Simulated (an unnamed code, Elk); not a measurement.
## Band table of BaS

```
Ba S
1.0
     0.00000    3.23578    3.23578
     3.23578    0.00000    3.23578
     3.23578    3.23578    0.00000
Ba S
1 1
Cartesian
  0.0000 0.0000 0.0000
  3.2358 3.2358 3.2358
```

Atom numbers follow the list: Ba1, S2.

The cell is COD entry 9008600, as deposited and not checked against the literature; nothing was relaxed. The listed cell was then made from it by scaling, straining or moving an atom.

No spin–orbit coupling, which matters for the heavy atoms here.

These are results of Elk 11.2.3 with local patches, DFT, PBE, all-electron APW+lo, Dirac cores, scalar-relativistic bands, not measurements.

The runs use a Γ-centred 7×7×7 k mesh, Fermi–Dirac smearing of 0.0136 eV, R·Kmax = 8 on the mean sphere radius, lmax = 10, no spin polarisation; local orbitals for empty d or f shells were added to the species files; the unnamed code's LAPW agrees with Elk's plain run of this crystal within 0.15 eV in the gap (where the two part, Elk's levels and gaps are left out).

Path points, in fractions of the reciprocal vectors: Γ (0.000, 0.000, 0.000), X (0.500, 0.000, 0.500), U (0.625, 0.250, 0.625), K (0.375, 0.375, 0.750), L (0.500, 0.500, 0.500), W (0.500, 0.250, 0.750). Levels in eV from the valence-band top; bands 7 to 26, counted from the lowest band of the run. The gap is 2.27 eV, indirect from Γ to X (0.5, 0, 0.5).

```
# k(1/Å) point b7 b8 b9 b10 b11 b12 b13 b14 b15 b16 b17 b18 b19 b20 b21 b22 b23 b24 b25 b26
0.000 Γ -11.13 -11.13 -11.13 -10.24 0.00 0.00 0.00 3.50 3.96 3.96 3.96 4.83 4.83 7.42 9.79 9.79 9.79 9.92 9.92 9.92
0.139 - -11.24 -11.14 -11.14 -10.11 -0.27 -0.02 -0.02 3.71 3.81 4.12 4.12 4.87 5.17 7.61 9.76 9.77 9.77 9.87 9.90 9.90
0.277 - -11.44 -11.17 -11.17 -9.89 -0.77 -0.08 -0.08 3.48 4.05 4.58 4.58 4.99 6.13 8.08 9.68 9.69 9.69 9.74 9.89 9.89
0.416 - -11.59 -11.20 -11.20 -9.74 -1.11 -0.13 -0.13 3.10 4.41 5.18 5.27 5.27 7.40 8.62 9.52 9.52 9.52 9.56 9.88 9.88
0.555 - -11.66 -11.24 -11.24 -9.75 -1.15 -0.15 -0.15 2.75 4.81 5.41 6.06 6.06 8.39 9.07 9.27 9.27 9.38 9.42 9.89 9.89
0.693 - -11.65 -11.27 -11.27 -9.89 -0.94 -0.15 -0.15 2.49 5.26 5.65 6.81 6.81 8.24 9.08 9.08 9.08 9.19 9.38 9.90 9.90
0.832 - -11.59 -11.29 -11.29 -10.07 -0.63 -0.13 -0.13 2.32 5.69 5.84 7.27 7.27 7.72 8.14 9.03 9.07 9.07 9.54 9.91 9.91
0.971 X -11.55 -11.30 -11.30 -10.15 -0.49 -0.13 -0.13 2.27 5.88 5.91 7.39 7.39 7.49 7.77 8.96 9.12 9.12 9.59 9.91 9.91
1.085 - -11.55 -11.36 -11.29 -10.08 -0.49 -0.24 -0.19 2.41 6.02 6.06 6.96 7.29 7.44 8.15 8.99 9.14 9.16 9.59 9.88 9.91
1.200 - -11.52 -11.50 -11.28 -9.91 -0.53 -0.50 -0.34 2.79 6.33 6.38 6.48 7.00 7.39 8.58 9.06 9.18 9.26 9.58 9.78 9.89
1.314 U -11.66 -11.48 -11.25 -9.72 -0.86 -0.53 -0.50 3.35 5.81 6.45 6.61 7.09 7.63 8.88 9.15 9.25 9.41 9.58 9.60 9.84
1.433 - -11.71 -11.45 -11.27 -9.66 -0.98 -0.56 -0.50 3.64 5.34 6.40 6.76 7.08 8.14 8.79 9.17 9.26 9.50 9.59 9.62 9.78
1.552 - -11.73 -11.40 -11.31 -9.62 -1.08 -0.56 -0.51 4.10 4.69 6.35 6.91 7.09 8.59 8.82 9.20 9.27 9.43 9.59 9.60 9.91
1.671 - -11.73 -11.40 -11.31 -9.62 -1.08 -0.56 -0.51 4.10 4.69 6.35 6.91 7.09 8.59 8.82 9.20 9.27 9.43 9.59 9.60 9.91
1.790 - -11.71 -11.45 -11.27 -9.66 -0.98 -0.56 -0.50 3.64 5.34 6.40 6.76 7.08 8.14 8.79 9.17 9.26 9.50 9.59 9.62 9.78
1.909 K -11.66 -11.48 -11.25 -9.72 -0.86 -0.53 -0.50 3.35 5.81 6.45 6.61 7.09 7.63 8.88 9.15 9.25 9.41 9.58 9.60 9.84
2.037 - -11.81 -11.43 -11.22 -9.54 -1.19 -0.73 -0.48 4.14 5.23 6.11 6.21 7.91 8.17 9.08 9.23 9.26 9.35 9.62 9.64 9.68
2.166 - -11.89 -11.37 -11.19 -9.43 -1.39 -0.85 -0.44 4.73 4.97 5.60 5.93 7.90 8.63 9.18 9.19 9.32 9.38 9.48 9.64 9.67
2.295 - -11.89 -11.30 -11.16 -9.41 -1.43 -0.87 -0.38 4.34 5.13 5.21 6.07 7.06 8.31 8.85 9.17 9.39 9.50 9.57 9.61 9.66
2.424 - -11.81 -11.25 -11.14 -9.49 -1.28 -0.77 -0.29 4.06 4.72 4.92 5.82 6.55 7.38 8.73 8.95 9.59 9.60 9.67 9.72 9.74
2.552 - -11.66 -11.20 -11.14 -9.67 -0.98 -0.57 -0.18 3.91 4.39 4.55 5.10 5.93 6.44 8.53 9.18 9.68 9.71 9.75 9.80 9.82
2.681 - -11.45 -11.16 -11.13 -9.90 -0.57 -0.32 -0.09 3.88 4.13 4.15 4.51 5.29 5.62 8.02 9.58 9.74 9.76 9.82 9.86 9.87
2.810 - -11.24 -11.14 -11.13 -10.13 -0.18 -0.09 -0.02 3.70 3.93 4.01 4.10 4.93 5.04 7.59 9.75 9.77 9.78 9.88 9.90 9.90
2.938 Γ -11.13 -11.13 -11.13 -10.24 0.00 0.00 0.00 3.50 3.96 3.96 3.96 4.83 4.83 7.42 9.79 9.79 9.79 9.92 9.92 9.92
3.079 - -11.26 -11.14 -11.14 -10.11 -0.18 -0.08 -0.08 3.74 3.97 4.05 4.05 5.01 5.01 7.62 9.75 9.75 9.79 9.87 9.90 9.90
3.219 - -11.51 -11.14 -11.14 -9.84 -0.60 -0.29 -0.29 3.94 4.33 4.33 4.45 5.52 5.52 8.11 9.62 9.62 9.72 9.79 9.88 9.88
3.359 - -11.76 -11.15 -11.15 -9.57 -1.05 -0.54 -0.54 4.10 4.76 4.76 5.24 6.25 6.25 8.64 9.35 9.35 9.48 9.80 9.85 9.85
3.499 - -11.95 -11.16 -11.16 -9.35 -1.44 -0.75 -0.75 4.42 5.32 5.32 5.88 7.09 7.09 8.90 8.90 8.90 9.41 9.76 9.76 9.81
3.639 - -12.08 -11.17 -11.17 -9.21 -1.69 -0.90 -0.90 4.90 5.92 5.92 5.94 7.81 7.81 8.47 8.47 9.21 9.53 9.53 9.56 9.82
3.779 L -12.13 -11.17 -11.17 -9.16 -1.78 -0.95 -0.95 5.46 5.50 6.26 6.26 7.79 7.79 8.72 8.72 9.21 9.21 9.57 9.72 9.81
3.894 - -12.10 -11.19 -11.17 -9.19 -1.72 -0.93 -0.91 5.26 5.41 6.25 6.44 7.89 7.90 8.48 8.58 9.25 9.28 9.59 9.81 9.84
4.008 - -12.04 -11.24 -11.19 -9.29 -1.56 -0.86 -0.82 4.93 5.15 6.33 6.70 7.91 8.14 8.21 8.47 9.32 9.34 9.60 9.76 10.07
4.123 - -11.93 -11.30 -11.22 -9.42 -1.35 -0.76 -0.69 4.64 4.82 6.54 6.70 7.55 8.11 8.63 8.69 9.36 9.39 9.61 9.66 10.16
4.237 - -11.81 -11.37 -11.28 -9.56 -1.17 -0.62 -0.57 4.43 4.53 6.47 6.84 7.18 8.39 8.90 9.07 9.33 9.42 9.52 9.60 10.03
4.351 - -11.67 -11.41 -11.36 -9.66 -1.04 -0.50 -0.48 4.30 4.33 6.25 6.84 7.24 8.71 8.99 9.07 9.41 9.45 9.54 9.58 9.94
4.466 W -11.58 -11.43 -11.43 -9.69 -1.00 -0.45 -0.45 4.27 4.27 6.17 6.75 7.41 8.85 8.85 9.07 9.45 9.55 9.57 9.57 9.92
4.587 - -11.55 -11.48 -11.38 -9.75 -0.89 -0.48 -0.37 3.49 5.12 6.11 6.81 7.41 8.34 8.71 8.96 9.35 9.55 9.61 9.71 9.73
4.709 - -11.52 -11.46 -11.34 -9.90 -0.60 -0.49 -0.27 2.86 6.00 6.01 6.75 7.40 7.52 8.49 9.05 9.13 9.39 9.57 9.82 9.84
4.830 - -11.54 -11.35 -11.31 -10.07 -0.49 -0.27 -0.17 2.43 5.92 6.18 6.84 7.40 7.44 8.15 9.00 9.10 9.20 9.59 9.89 9.89
4.951 X -11.55 -11.30 -11.30 -10.15 -0.49 -0.13 -0.13 2.27 5.88 5.91 7.39 7.39 7.49 7.77 8.96 9.12 9.12 9.59 9.91 9.91
```

Wall times with 2 atoms in the input: unnamed code, 15 s on one thread of Arm Neoverse V1. Each time covers all that its run computed. The hosts were shared, so the times are rough. The unnamed code was a development build.
